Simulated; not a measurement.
# How far is PAW off for Ti?

```xyz
2
Lattice="2.9500 0.0000 0.0000 -1.4750 2.5548 0.0000 0.0000 0.0000 4.6860" Properties=species:S:1:pos:R:3 pbc="T T T"
Ti    0.0000    1.7032    1.1715
Ti    1.4750    0.8516    3.5145
```

Atom numbers follow the list: Ti1, Ti2.

The cell is COD entry 9008517, as deposited and not checked against the literature; nothing was relaxed.

Levels of theory: DFT, r2SCAN, PAW with the program's default frozen-core files, scalar-relativistic; DFT, r2SCAN, all-electron LAPW, scalar-relativistic.

For PAW: a Γ-centred 13×13×7 k mesh, Fermi–Dirac smearing of 0.08 eV, cutoff 500 eV, no spin polarisation; the PAW files were made with PBE, and the program remakes their frozen cores for this functional. LAPW targets a basis error of 0.5 meV/atom. The runs share mesh, smearing and spin set-up. Plane-wave (PAW) pressures include the program's estimate of the Pulay term.

Stress and pressure are positive in compression.

Levels count from the Fermi level.

PAW results:

| quantity | PAW |
| --- | --- |
| pressure (GPa) | -2.21 |
| stress xx (GPa) | -2.00 |
| stress zz (GPa) | -2.64 |
| highest filled level at A (eV) | -4.674 |
| lowest empty level at A (eV) | 0.063 |
| highest filled level at K (eV) | -1.399 |
| lowest empty level at K (eV) | 0.299 |
| highest filled level at L (eV) | -0.848 |
| lowest empty level at L (eV) | 1.218 |

Q: What does LAPW (all electrons) give for the same quantities?

A: 
| quantity | LAPW |
| --- | --- |
| pressure (GPa) | -2.20 |
| stress xx (GPa) | -1.99 |
| stress zz (GPa) | -2.62 |
| highest filled level at A (eV) | -4.676 |
| lowest empty level at A (eV) | 0.064 |
| highest filled level at K (eV) | -1.400 |
| lowest empty level at K (eV) | 0.299 |
| highest filled level at L (eV) | -0.847 |
| lowest empty level at L (eV) | 1.215 |

Time and hardware: of two timed runs behind this (inputs of 2 atoms), the shorter took 4.1 s of wall time and the longer 8.2 s, on one thread of Intel Xeon 6975P-C (Granite Rapids). Launch command: `dft run input.yaml --threads 1 --pin off --max-ram 2048MiB --backend cpu --events-out ev --progress --plain --runs-dir out`. The hosts were shared, so the times are rough. The program was a development build.
